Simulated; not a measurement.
**Calculated Sr-87 nuclear quadrupole resonance for Sr2Si**

Cell: an entry of the Crystallography Open Database (COD), its atoms then relaxed with PBE in this cell.

```cif
data_Sr2Si
_symmetry_space_group_name_H-M 'Pnma'
_symmetry_Int_Tables_number 62
_cell_length_a 8.1300
_cell_length_b 5.1600
_cell_length_c 9.5400
_cell_angle_alpha 90.000
_cell_angle_beta 90.000
_cell_angle_gamma 90.000
loop_
_atom_site_label
_atom_site_type_symbol
_atom_site_symmetry_multiplicity
_atom_site_Wyckoff_symbol
_atom_site_fract_x
_atom_site_fract_y
_atom_site_fract_z
Sr1 Sr 4 c 0.8493 0.2500 0.0781
Sr5 Sr 4 c 0.9807 0.2500 0.6740
Si Si 4 c 0.2465 0.2500 0.1016
```

One atom of each set is listed.

The numbers come from a DFT calculation (PBE, plane waves and PAW, scalar-relativistic, 420 eV cutoff, Γ-centred 4×6×3 k-points, Fermi–Dirac smearing 0.02 eV).

Sr-87: I = 9/2, Q = 305.0 mb (year-2017 value). Static lattice, zero field.

Sites with a gradient: Sr1 (4 atoms; 4 Si at 3.17–3.24 Å); Sr5 (4 atoms; 3 Si at 3.25–3.47 Å; also 5 Sr at 3.76–3.84 Å, 2 Si at 3.83 Å).

(1) The simulated spectrum has lines at 1.09, 1.32, 1.64, 1.65, 1.98, 2.53, 2.74, 3.39 MHz. Sort them into the sets that belong together, and say which site each set most likely comes from.

Answers

(1) For I = 9/2 and η = 0 the lines are |C_Q|/24 times 1, 2, 3 and 4; η shifts the lowest up most. Sr1: 1.09, 1.64, 2.53, 3.39 MHz (|C_Q| = 20.4 MHz, η = 0.19). Sr5: 1.32, 1.65, 1.98, 2.74 MHz (|C_Q| = 16.8 MHz, η = 0.54).

The sites follow from the calculation. Like point charges on the first shell alone (each adding as 1/d³) would put Sr5 above Sr1: the covalent part of each bond and the atoms beyond the first shell count as well.

Without spin–orbit coupling (the program notes it for Sr) the gradients can shift by some per cent, and by up to a factor of two, as the program warns. With a gap of 0.4 eV on this mesh, the gradients can still move by some per cent as the k-mesh gets denser.

The relaxation (3 steps) took 3.4 min of wall time (3.3 min of CPU time) and 0.84 GiB at its peak, on 1 thread of Intel Xeon Processor @ 2.50GHz (Skylake/Cascade Lake) (x86_64; 62 cores open to the job, memory cap 3.0 GiB, no GPU), a shared host with a load of 0.9 a core.
